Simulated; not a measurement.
Crystal: BPO4.

```xyz
6
Lattice="-2.1660 2.1660 3.3200 2.1660 -2.1660 3.3200 2.1660 2.1660 -3.3200" Properties=species:S:1:pos:R:3 pbc="T T T"
P     0.0000    0.0000    0.0000
O     3.2057    0.5978   -0.8698
O     1.5682    1.0397    4.1898
O    -1.0397    1.5682    2.4502
O     0.5978    1.1263    0.8698
B     0.0000    2.1660    1.6600
```

- Program: an electronic-structure code
- Task: single point
- Functional: PBE
- Potentials or basis: built-in PAW
- Cutoff: 420 eV (not typed: the program's choice for these potentials)
- k mesh: 9 × 9 × 9
- Occupations: fermi-dirac, width 0.05 eV
- Spin: no spin polarisation

On this cell: pressure 8.2 GPa; largest force 1.333 eV/Å; band gap on the k mesh 7.50 eV, indirect (least direct gap 7.72 eV).

The same run follows on a disturbed copy (atoms moved at random, drawn with an rms of 0.05 Å):

```
P O B
1.0
    -2.16600    2.16600    3.32000
     2.16600   -2.16600    3.32000
     2.16600    2.16600   -3.32000
P O B
1 4 1
Direct
  0.99415 0.98730 0.99065
  0.00589 0.60204 0.87517
  0.86547 0.99442 0.60445
  0.73060 0.11604 0.11094
  0.39628 0.26948 0.41018
  0.76119 0.25101 0.50419
```

Task: What changes?

Result: The energy moves by +26.5 meV/atom; pressure 8.9 GPa; largest force 2.797 eV/Å; band gap on the k mesh 7.20 eV, indirect (least direct gap 7.52 eV).

Forces in eV/Å, atoms in the order of the input:
```
P    0.958  1.613  2.074
O    0.737  0.921  1.435
O   -1.394  1.214 -0.818
O    0.703 -0.491 -0.160
O   -0.614 -1.927 -1.311
B   -0.389 -1.331 -1.220
```

Stress tensor (GPa, compression positive):
```
12.66 -3.79  0.15
-3.79  5.72 -3.02
 0.15 -3.02  8.46
```

Caveats: odd divisions of the mesh miss points on the zone boundary, where band edges often lie, so the gap on the mesh can be too wide; forces of over 1 eV/Å show positions far from the minimum, so gaps and moduli don't describe the material at rest (some runs).

A k mesh can miss the band edges.

Time and hardware: of two timed runs behind this (PBE single point; inputs of 6 atoms), the shorter took 13 s of wall time and the longer 33 s, on 2 threads of Intel Xeon at 2.7 GHz. Launch command: `dft run input.yaml --threads 2 --pin off --max-ram 5120MiB --backend cpu --events-out ev --progress --plain --runs-dir out`. The hosts were shared, so the times are rough. The program was a development build.
